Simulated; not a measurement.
**SF₆ on several surfaces: where does it stick?**

Plane-wave DFT, PBE+D3(BJ), scalar-relativistic PAW potentials, cutoff 420 eV, no spin-orbit coupling; no spin polarisation. One SF₆ on the relaxed slab of each surface, relaxed from 2 to 3 starts; the lowest end is kept. E_ads counts from the clean slab and the free molecule, negative is bound, no zero-point or thermal terms.

```tsv
surface	area per molecule (Å²)	slab thickness (Å)
ZnS (P6_3mc)(100), top plane ZnS	47	4.4
W (Im-3m)(100), top plane W	40	4.7
TiO₂ (P4_2/mnm)(110), top plane O	39	5.8
```

Question: Order the surfaces by binding, and say what becomes of the molecule.

Answer:
```csv
surface,E_ads (eV),ends as,lowest atom over the slab (Å)
"W (Im-3m)(100), top plane W",-6.42,F + F + F + SF₃,1.56
"TiO₂ (P4_2/mnm)(110), top plane O",-0.38,one piece,1.48
"ZnS (P6_3mc)(100), top plane ZnS",-0.22,one piece,2.08
```

Question: What does that mean for selective growth or etching at 600 K?

Answer: Where it stays in one piece the residence time is τ = 10⁻¹³ s × exp(−E_ads/k_BT): TiO₂ (P4_2/mnm)(110), top plane O 10^-10 s, ZnS (P6_3mc)(100), top plane ZnS 10^-11 s. Where it came apart without a barrier in the relaxation, the energy is that of a reaction, and the way back is recombination. The spread of 6.20 eV between the strongest and the weakest surface is 120 k_BT, which favours W (Im-3m)(100), top plane W. Selectivity in a process also hangs on barriers, coverage, defects and the groups that really cover the surface; few starts were tried, so lower ends can exist.

Spin-orbit coupling, left out, matters for the members with heavy elements. Spin was left out for W (Im-3m)(100), top plane W, where a magnetic state may lie lower. Slabs are thin, meshes coarse (errors of a tenth or two of an eV), and their faces ideal or simply closed, not reconstructed as in a reactor.

Cost: about 240 core-minutes for the runs cited, on Intel Xeon 6975P-C (Granite Rapids), Intel Xeon Processor @ 2.70GHz (shared hosts).